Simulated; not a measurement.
# Two-dimensional strain map in RbAu

Theory: DFT LDA, scalar-relativistic, plane waves, PAW. The runs took a 420 eV cutoff, a Γ-centred 8×8×8 mesh and Gaussian smearing (0.03 eV). Spin–orbit coupling is left out, which can shift energies with elements as heavy as these. No spin polarisation. Energies are free energies at this smearing, counted from the undisturbed cell; pressure is positive in compression.

The starting cell (as given, not relaxed at this level; it stands at -2.3 GPa):

```xyz
2
Lattice="4.0980 0.0000 0.0000 0.0000 4.0980 0.0000 0.0000 0.0000 4.0980" Properties=species:S:1:pos:R:3 pbc="T T T"
Rb    2.0490    2.0490    2.0490
Au    0.0000    0.0000    0.0000
```

The cell is strained by p along both x and y and by q along z, fractional coordinates fixed. Points are written (p, q).

p was sampled at -0.030, -0.015, 0.000, 0.015, 0.030 and q at -0.030, -0.015, 0.000, 0.015, 0.030.

Question: Where on the computed points is the energy highest, and how high?

Answer: At (0.030, 0.030): 52.5 meV/atom.

Question: Away from (0, 0), which computed point is lowest?

Answer: (-0.030, -0.030): -32.9 meV/atom.

The map, in meV/atom:

```
 p \ q  -0.030  -0.015  0.000  0.015  0.030
-0.030   -32.9   -29.0  -24.0  -18.0  -10.9
-0.015   -24.4   -19.4  -13.4   -6.4    1.6
 0.000   -12.9    -6.9    0.0    7.8   16.4
 0.015     1.6     8.3   15.9   24.3   33.5
 0.030    18.5    25.9   34.0   42.9   52.5
```

Run times: 25 of the runs behind this (LDA single point; inputs of 2 atoms) took 1.1 to 3.2 s of wall time each (median 2.1 s), on one thread of Arm Neoverse V1 or Intel Xeon 6975P-C (Granite Rapids). Launch command: `dft run input.yaml --threads 1 --pin off --max-ram 2560MiB --backend cpu --events-out ev --progress --plain --runs-dir out`. The hosts were shared with other jobs. The program was a development build.
